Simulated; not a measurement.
A plane-wave DFT run (scalar-relativistic PAW potentials unless the input names others): input and command.

```yaml
crystal:
  lattice:
    - [0.0, 3.6956254942, 3.6956254942]
    - [3.6956254942, 0.0, 3.6956254942]
    - [3.6956254942, 3.6956254942, 0.0]
  atoms:
    - { symbol: Ba, position: [0.5046299079, 0.4954831241, 0.4952570601] }
    - { symbol: S, position: [-0.006340391, 0.0061856002, 0.0064951817] }
    - { symbol: O, position: [0.1098523544, 0.1233660452, 0.1237000378] }
    - { symbol: O, position: [0.6430815626, 0.1233660452, 0.1237000378] }
    - { symbol: O, position: [0.110013381, 0.6561121736, 0.1238610645] }
    - { symbol: O, position: [0.1100173608, 0.1235310516, 0.6564342268] }
kpoints:
  mp_grid: { grid: [6, 6, 6] }
hamiltonian:
  xc: revpbe
scf:
  occupations: { method: fermi_dirac, width: 0.1 }
output:
  forces: true
  eigenvalues: true
  stress: true
```

```bash
dft run input.yaml --threads 2 --pin off --max-ram 5120MiB --backend cpu --events-out ev --progress --plain --runs-dir out
```

Abridged log:
```
Pseudopotentials: kind: paw
Pseudopotential: Ba, paw, valence charge 10, recommended cutoff 420 eV (normal)
Pseudopotential: S, paw, valence charge 6, recommended cutoff 420 eV (normal)
Pseudopotential: O, paw, valence charge 6, recommended cutoff 420 eV (normal)
Functional definition: revPBE
Crystal: 6 atoms, lattice volume = 100.947 Å³
Basis set: ecut = 420 eV, 1989 PW (Γ), exchange–correlation on 72×72×72 points (8 copies of the dense FFT grid, shifted against one another)
Bands: 26, of which v1, the nominal top of the filled ones, is band 20 counted from 1 (19 counted from 0)
Symmetry: 2 space group operations
Space group: Cm (ITA 8), of the structure as read, at distance tolerance 4.7e-5 Å
k-points: 68 of 216 (time reversal used)
Initial density: superposition of atomic densities (neutral atoms: chi_scale 0, normalization atom), corrected by the library's trained network
Initial wavefunctions: pseudopotential atomic-orbital guess
Functional: x = revpbe(κ = 1.245, μ = 0.21951497), c = pbe(β = 0.06672455)
SCF iter   1: F=—  HF=-9138.521260 eV  |F-HF|=—  |Δ(HF+E_count)|=         —  Δρ=3.68e-3  dr2=2.09e-2  ethr=1.77e-3  ⟨swp⟩=10.0  Hψ=11702  notcnv=0
SCF iter   2: F=—  HF=-9138.518867 eV  |F-HF|=—  |Δ(HF+E_count)|=   2.39e-3  Δρ=2.40e-3  dr2=3.13e-3  ethr=5.22e-5  ⟨swp⟩=2.3  Hψ=3382  notcnv=0  defer=57
SCF iter   3: F=—  HF=-9138.524208 eV  |F-HF|=—  |Δ(HF+E_count)|=   5.34e-3  Δρ=7.64e-4  dr2=7.42e-4  ethr=7.83e-6  ⟨swp⟩=2.0  Hψ=3037  notcnv=0  defer=9
automatic band count: iteration 3 solves 25 bands in place of 26: the levels show a gap, and the empty bands left out lie too high to hold charge; the band table lists the bands solved (type scf.n_extra_bands for more)
SCF iter   4: F=—  HF=-9138.525741 eV  |F-HF|=—  |Δ(HF+E_count)|=   1.53e-3  Δρ=2.77e-4  dr2=1.06e-4  ethr=1.85e-6  ⟨swp⟩=2.0  Hψ=2583  notcnv=0  defer=9
SCF iter   5: F=—  HF=-9138.525767 eV  |F-HF|=—  |Δ(HF+E_count)|=   2.60e-5  Δρ=5.57e-5  dr2=2.03e-6  ethr=2.64e-7  ⟨swp⟩=2.0  Hψ=2965  notcnv=0  defer=9
SCF iter   6: F=—  HF=-9138.525774 eV  |F-HF|=—  |Δ(HF+E_count)|=   6.91e-6  Δρ=3.90e-5  dr2=1.21e-6  ethr=5.06e-9  ⟨swp⟩=2.0  Hψ=2927  notcnv=0  defer=9
SCF iter   7: F=-9138.525775 eV  HF=-9138.525775 eV  |F-HF|=1.58e-7  |Δ(HF+E_count)|=   1.76e-7  Δρ=7.63e-6  dr2=2.39e-8  ethr=2.50e-10  ⟨swp⟩=7.4  Hψ=9883  notcnv=0
SCF 1 converged in 7 iterations: F = -9138.525775 eV  dr2 = 2.39e-8
SCF converged after 7 iterations
Free energy (F): -9138.525775 eV
Harris-Foulkes:  -9138.525775 eV  (|F-HF|=1.58e-7)
Internal energy: -9138.525775 eV  (E = F + TS)
E sigma→0 (E₀):  -9138.525775 eV
Fermi energy:    7.329771 eV
--- Forces (eV/Å), atoms counted from 1 ---
  atom   1  Ba     0.05296410     0.00063583    -0.00063583
  atom   2  S     -0.01353656    -0.00034328     0.00034328
  atom   3  O      0.04426875     0.05761315     0.05779484
  atom   4  O      0.04426875    -0.05779484    -0.05761315
  atom   5  O     -0.06404764     0.05419327    -0.05419327
  atom   6  O     -0.06394560    -0.05430378     0.05430378
--- Stress (GPa, compression-positive) ---
        2.328870       0.002124      -0.002124
        0.002124       2.244253      -0.151119
       -0.002124      -0.151119       2.244253
  P = ⅓ Tr σ = 2.2725 GPa (22.725 kbar)
```

Apart from outputs and empty bands, the input differs from a reference run on usual settings in scf.occupations.method: "gaussian" → "fermi_dirac"; scf.occupations.width: 0.05 → 0.1; hamiltonian.xc: "pbe" → "revpbe"; basis.ecutwfc: 420 → not typed. The reference, at the same geometry (not necessarily relaxed), gave pressure 0.04 GPa, largest force 0.047 eV/Å, gap on the mesh 4.47 eV. This run converged in 7 SCF iterations (reference: 7) with a total energy on another zero, pressure 2.27 GPa, largest force 0.100 eV/Å, gap on the mesh 4.74 eV.

It took 11 s on 2 threads of Arm Neoverse V1 (shared host), peak memory 0.42 GiB.